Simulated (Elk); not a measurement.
## Deforming YN

```yaml
crystal:
  lattice:
    - [4.03987, 0.00000, 0.00000]
    - [-2.01994, 3.49863, 0.00000]
    - [0.00000, 0.00000, 4.92983]
  atoms:
    - { symbol: Y, position: [0.33333, 0.66667, 0.75000] }
    - { symbol: Y, position: [0.66667, 0.33333, 0.25000] }
    - { symbol: N, position: [0.33333, 0.66667, 0.25000] }
    - { symbol: N, position: [0.66667, 0.33333, 0.75000] }
```

Atoms are numbered in the order listed.

The conventional cell has a = 4.040 Å, b = 4.040 Å, c = 4.930 Å, α = 90.00°, β = 90.00°, γ = 120.00°. Around Y (atom 1) lie 5 N at 2.33 to 2.46 Å. Around N (atom 3) lie 5 Y at 2.33 to 2.46 Å.

The cell is the one relaxed in the Materials Project (mp-6913), not relaxed further here; entries there can be hypothetical.

Theory: DFT, PBE, all-electron APW+lo, Dirac cores, scalar-relativistic bands in Elk 11.2.3 with local patches.

The runs use a Γ-centred 7×7×5 k mesh, Fermi–Dirac smearing of 0.0272 eV, R·Kmax = 8 on the mean sphere radius, lmax = 10, no spin polarisation; no run of a second program bears this one out, and levels, gaps and moments can depend on Elk's basis and start.

Semilocal functionals give too small gaps.

x, y and z are the Cartesian axes of the cell as listed; fractional coordinates follow a strain, and an engineering shear is twice the off-diagonal strain component.

Vzz stands for the principal value of largest size of the field-gradient tensor, whatever its axis.

No spin–orbit coupling: at heavy atoms the gradients can be off by tens of per cent for that reason.

With equal xy, yz and zx engineering shear strains of -3 %: Vzz in 10²¹ V/m²: Y1 -2.37 → -2.63 (η = 0.01), N3 -0.27 → -0.36 (η = 0.49); gap on the k mesh 0.87 → 0.86 eV.

Problem. With this change (equal xy, yz and zx engineering shear strains of -1 %), what becomes of the field gradients and gap?

Solution. Vzz in 10²¹ V/m²: Y1 -2.37 → -2.39 (η = 0.04), N3 -0.27 → -0.28 (η = 0.30); gap on the k mesh 0.87 → 0.87 eV.

Problem. With this change (equal xy, yz and zx engineering shear strains of +2 %), what becomes of the field gradients and gap?

Solution. Vzz in 10²¹ V/m²: Y1 -2.37 → -2.48 (η = 0.15), N3 -0.27 → -0.30 (η = 0.73); gap on the k mesh 0.87 → 0.86 eV.

Problem. With this change (equal xy, yz and zx engineering shear strains of -2 %), what becomes of the field gradients and gap?

Solution. Vzz in 10²¹ V/m²: Y1 -2.37 → -2.48 (η = 0.04), N3 -0.27 → -0.31 (η = 0.46); gap on the k mesh 0.87 → 0.87 eV.

Problem. With this change (equal xy, yz and zx engineering shear strains of +3 %), what becomes of the field gradients and gap?

Solution. Vzz in 10²¹ V/m²: Y1 -2.37 → -2.60 (η = 0.26), N3 -0.27 → 0.33 (η = 0.94); gap on the k mesh 0.87 → 0.85 eV.

Cost: 6 timed runs behind this (inputs of 4 atoms) needed 4 to 13 min of wall time each (median 12 min), on one thread of Arm Neoverse N1. Launch command: `OMP_NUM_THREADS=1 elk`. The hosts were shared with other jobs, which can slow a run.
